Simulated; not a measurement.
Input and command of a calculation (plane waves; scalar-relativistic PAW potentials unless the input names others):

```yaml
crystal:
  lattice:
    - [2.0488393132, -4.8799460131, 0.0]
    - [2.0488393132, 4.8799460131, 0.0]
    - [0.0, 0.0, 3.7954983456]
  atoms:
    - { symbol: Ge, position: [0.8694386639, 0.1305613361, 0.25] }
    - { symbol: Ge, position: [0.1305613361, 0.8694386639, 0.75] }
    - { symbol: S, position: [0.6440812972, 0.3559187028, 0.25] }
    - { symbol: S, position: [0.3559187028, 0.6440812972, 0.75] }
basis:
  ecutwfc: 420
kpoints:
  mp_grid: { grid: [10, 10, 10] }
hamiltonian:
  xc: pbesol
  hubbard: { sites: [{ species: Ge, l: f, u_eff: 30.0 }] }
scf:
  occupations: { method: gaussian, width: 0.03 }
  max_iter: 50
output:
  forces: true
  eigenvalues: true
  stress: true
```

```bash
dft run input.yaml --threads 1 --pin off --max-ram 2560MiB --backend cpu --events-out ev --progress --plain --runs-dir out
```

Will this input run?

The program refuses it, because of a U on a shell that isn't there (hamiltonian.hubbard: not typed → {"sites": [{"species": "Ge", "l": "f", "u_eff": 30.0}]}). Without that key it is accepted.

Abridged log:
```
Error: inconsistent input (hamiltonian.hubbard.sites[].l, hamiltonian.hubbard.sites[].shell): the file of Ge doesn't list 4f, and it can't be added: PBE doesn't bind the shell 4f of the free atom, whose level lies at +1.07 eV. Type an atom or ion with it (hamiltonian.pseudopotentials.projection_atoms), take another file or name another shell
```